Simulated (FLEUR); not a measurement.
**In: equation of state with LDA**

The system is In.

```
CELL_PARAMETERS angstrom
1.66964 0.96397 8.20746
-1.66964 0.96397 8.20746
0.00000 -1.92793 8.20746
ATOMIC_POSITIONS crystal
In 0.22199 0.22199 0.22199
In 0.77801 0.77801 0.77801
In 0.00000 0.00000 0.00000
```

This isn't the form of In at room conditions, which is tetragonal.

```yaml
Program: FLEUR MaX-R8.1 (later development tree)
Task: equation of state
Functional: LDA
Potentials_or_basis: all-electron
Basis: FLAPW
Kmax: 4.1 1/bohr
k_mesh: 9 × 9 × 9
Occupations: fermi-dirac, width 0.05 eV
Spin: no spin polarisation
Gmax: 12.7 1/bohr
Muffin-tin_radii: In 2.66 bohr
lmax: In 10
lnonsphr: In 10
Local_orbitals_a_species: In 5
```

| Item | Value |
| --- | --- |
| Equilibrium volume | 24.72 Å³/atom (rough: see the caveat) |
| Bulk modulus at fixed shape and positions | 48 GPa (rough) |

Energy against volume, from the lowest point:
| volume (Å³/atom) | energy (meV/atom) |
| --- | --- |
| 24.834 | 0.00 |
| 25.363 | 2.32 |
| 26.419 | 15.36 |
| 27.476 | 37.43 |
| 28.005 | 51.18 |

Caveat: the minimum lies near or beyond the end of the volumes run; the cell was scaled at fixed shape and fractional positions, which overstates the stiffness of a crystal with free parameters, most of all of layers and chains.
